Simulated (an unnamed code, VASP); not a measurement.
CdTe in VASP and in the unnamed code

```xyz
6
Lattice="4.2585 0.0000 0.0000 -2.1292 3.6879 0.0000 0.0000 0.0000 10.1879" Properties=species:S:1:pos:R:3 pbc="T T T"
Cd   -0.7620    1.3198    6.7920
Cd    1.3673    2.3682    0.0000
Cd    1.5239    0.0000    3.3960
Te   -0.8612    1.4916    1.6980
Te    1.2680    2.1963    5.0940
Te    1.7224    0.0000    8.4900
```

Alike in both runs: functional PBEsol; k mesh 8 × 8 × 4; occupations gaussian, width 0.05 eV; no spin polarisation.

The unnamed code relaxed the structure, and its values are those at the end. VASP's run is a single point on that final structure, the one shown.

|  | VASP | unnamed code |
| --- | --- | --- |
| version | VASP 6.6.1 | unnamed code |
| potentials or method | VASP PAW PBE potentials, release 64 (Cd, Te) | scalar-relativistic, plane waves, PAW |
| plane-wave cutoff (eV) | 520 | 420 |
| valence electrons in the cell | 54 | 108 |

The unnamed code gave:

```
gap on the k mesh at the Fermi level (eV) : none
pressure (GPa)                            : 3.0
rms of the force components (eV/Å)        : 0.003
```

Q: Which values does VASP return?

A: gap on the k mesh at the Fermi level (eV): none; pressure (GPa): 3.2; rms of the force components (eV/Å): 0.010.

A gap of «none» marks a metal or a gap that the smearing closes. The functional is the same, so the differences come from potentials, cutoffs and numerics. The two sets of potentials don't hold the same shells in valence.

Caveats: the PAW data sets were made with another functional, which shifts forces and pressure a little (VASP). The runs have no spin-orbit coupling, so splittings on Te are missing.

Time and hardware:

- unnamed code: 50 s of wall time on 4 threads of an Arm Neoverse V2, started by `dft run input.yaml --threads 4 --pin off --max-ram 10240MiB --backend cpu --events-out ev --progress --plain --runs-dir out`.

Each time is that of a single run on a shared host, so it is rough. The unnamed code's time covers its whole relaxation, of 6 steps. The unnamed code was a development build.
